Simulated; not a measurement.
## How settings move the results for BePd

```
Be Pd
1.0
     2.81300    0.00000    0.00000
     0.00000    2.81300    0.00000
     0.00000    0.00000    2.81300
Be Pd
1 1
Cartesian
  0.0000 0.0000 0.0000
  1.4065 1.4065 1.4065
```

Atom numbers follow the list: Be1, Pd2.

The conventional cell has a = 2.813 Å, b = 2.813 Å, c = 2.813 Å, α = 90.00°, β = 90.00°, γ = 90.00°. Be (atom 1) has 8 Pd at 2.44 Å as nearest neighbours. Pd (atom 2) has 8 Be at 2.44 Å as nearest neighbours.

The cell is COD entry 9008808, as deposited and not checked against the literature; nothing was relaxed.

Spin polarisation is left out, and whether a magnetic state lies lower isn't shown here.

All numbers below come from DFT, PBE, PAW with the program's default frozen-core files, scalar-relativistic.

Sampling and basis: a Γ-centred 12×12×12 k mesh, Fermi–Dirac smearing of 0.08 eV, cutoff 420 eV, no spin polarisation. One setting is then changed at a time.

| k mesh | free energy less the base's (meV/atom) | P (GPa) |
| --- | --- | --- |
| 12×12×12 (base) | 0.0 | 3.16 |
| 4×4×4 | ? | 4.70 |
| 6×6×6 | 12.5 | ? |
| 9×9×9 | 0.7 | 3.01 |
| 17×17×17 | -1.1 | 3.07 |

Question: Fill in "free energy less the base's (meV/atom)" for the row "4×4×4".

Answer: 73.3.

Question: Fill in "P (GPa)" for the row "6×6×6".

Answer: 3.23.

Time and hardware: 5 timed runs behind this (inputs of 2 atoms) took 1.3 to 14 s of wall time each (median 1.6 s), on one thread (processor not recorded). Launch command of the longest: `dft run input.yaml --threads 1 --pin off --max-ram 2048MiB --backend cpu --events-out ev --progress --plain --runs-dir out`. The program was a development build.
